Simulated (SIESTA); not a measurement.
TlCl:

```xyz
2
Lattice="3.8340 0.0000 0.0000 0.0000 3.8340 0.0000 0.0000 0.0000 3.8340" Properties=species:S:1:pos:R:3 pbc="T T T"
Tl    0.0000    0.0000    0.0000
Cl    1.9170    1.9170    1.9170
```

Base run:

- Program: SIESTA 5.4.2
- Functional: BLYP
- Potentials or basis: PseudoDojo 0.4 standard (PBE files)
- Basis: DZP (energy shift 0.003 Ry; two zetas on semicore shells)
- Grid cutoff: 800 Ry
- Energy shift: 0.003 Ry
- k mesh: 7 × 7 × 7
- Occupations: fermi-dirac, width 0.05 eV
- Spin: no spin polarisation

Its results: pressure 3.7 GPa.

Problem. The run is repeated on the same cell with these changes: functional from BLYP to vdW-DF-cx. What comes out?

Solution. Pressure -0.9 GPa.

Caveats: the potentials were made for another functional, which shifts forces and pressure; the basis of atomic orbitals isn't converged, which shifts pressures, moduli and gaps.

Wall time of the runs with 2 atoms in the input: BLYP band structure, 50 s; vdW-DF-cx band structure, 80 s. They ran on one thread of Intel Xeon 6975P-C (Granite Rapids). This isn't a like-for-like benchmark. The hosts were shared with other jobs, which can slow a run.
